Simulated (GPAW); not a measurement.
Input of a GPAW 26.7.0 run:

The input run.py:

```python
from ase import Atoms
from ase.dft.bandgap import bandgap
from ase.io import write
from ase.units import GPa
from gpaw import GPAW, PW, setup_paths

setup_paths.insert(0, '.')

atoms = Atoms(['In', 'In', 'As', 'As'],
              cell=[[4.1932191741, 0.0, 0.0],
                    [-2.0966095871, 3.6314343284, 0.0],
                    [0.0, 0.0, 6.8944736466]],
              scaled_positions=[[0.3333333333, 0.6666666667, 0.00058814],
                                [0.6666666667, 0.3333333333, 0.50058814],
                                [0.3333333333, 0.6666666667, 0.37491186],
                                [0.6666666667, 0.3333333333, 0.87491186]],
              pbc=True)

calc = GPAW(mode=PW(450),
            xc='PBE',
            kpts={'size': (6, 6, 3), 'gamma': True},
            occupations={'name': 'fermi-dirac', 'width': 0.05},
            nbands=31,
            convergence={'density': 1e-05, 'energy': 1e-05},
            maxiter=80,
            txt='gpaw.txt')
atoms.calc = calc
energy = atoms.get_potential_energy()
forces = atoms.get_forces()
stress = atoms.get_stress()
calc.write('gs.gpw')
write('result.traj', atoms)
print(f'Energy: {energy:.6f} eV')
print('Forces (eV/A):')
print(forces.round(4))
print('Stress (GPa):', (stress / GPa).round(3))
print('Fermi level:', round(calc.get_fermi_level(), 4), 'eV')
print(f'Gap: {bandgap(calc)[0]:.4f} eV, direct: {bandgap(calc, direct=True)[0]:.4f} eV')
```

Potentials or basis: PAW data sets generated in the run's folder for this functional, pw.

Run with:

```sh
$ gpaw-setup -f PBE As In
$ OMP_NUM_THREADS=1 python run.py
```

(1) Estimate the largest force.

(2) Estimate the pressure.

## Answers

(1) 0.033 eV/Å.

(2) 6.4 GPa.

Caveat: the cutoff is short for stress and forces, so pressures can be off by a GPa or more; spin-orbit coupling is left out, which moves the levels of the heavy elements.

The PBE single point behind this (4 atoms in its input) needed 24 s of wall time on one thread of Arm Neoverse V2. The host was shared with other jobs, which can slow a run.
